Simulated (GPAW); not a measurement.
Crystal: ErSi.

```
Er Si
1.0
     2.09750   -5.17650    0.00000
     2.09750    5.17650    0.00000
     0.00000    0.00000    3.77900
Er Si
2 2
Direct
  0.14200 0.85800 0.25000
  0.85800 0.14200 0.75000
  0.41300 0.58700 0.25000
  0.58700 0.41300 0.75000
```

Base run:

```yaml
Program: GPAW 26.7.0
Functional: r2SCAN
Potentials_or_basis: GPAW PAW data sets (gpaw-data 1.2.1)
Cutoff: 800 eV
Basis: pw
k_mesh: 5 × 5 × 5
Occupations: fermi-dirac, width 0.05 eV
Spin: collinear spin, ferromagnetic start
Starting_moments: "[3.0, 3.0, 0.0, 0.0] μB"
```

Its results: pressure 5.7 GPa; net moment 5.19 μB per cell; site moments Er +2.59; Si -0.01 μB; largest force 1.668 eV/Å.

**Question.** The run is repeated on the same cell with these changes: functional from r2SCAN to LDA; potentials or basis from GPAW PAW data sets (gpaw-data 1.2.1) to the program's PAW data sets (release 1.2.1) made for this functional. What comes out?

**Answer.** Pressure 0.1 GPa; net moment 4.82 μB per cell; site moments Er +2.45; Si -0.01 μB; largest force 1.593 eV/Å.

Caveats: one-centre terms of the f shell are cut off; the magnetic or orbital state may not be the lowest; the PAW data sets were made with another functional, which shifts forces and pressure a little (some runs); forces of over 1 eV/Å show positions far from the minimum, so gaps and moduli don't describe the material at rest (some runs).

Not every run made on this cell is shown here.

Wall time of the runs with 4 atoms in the input: r2SCAN band structure, 21 min on 4 MPI ranks; LDA band structure, 21 min on one thread. They ran on Arm Neoverse V2. The times give a sense of scale, and aren't a controlled comparison. The hosts were shared with other jobs.
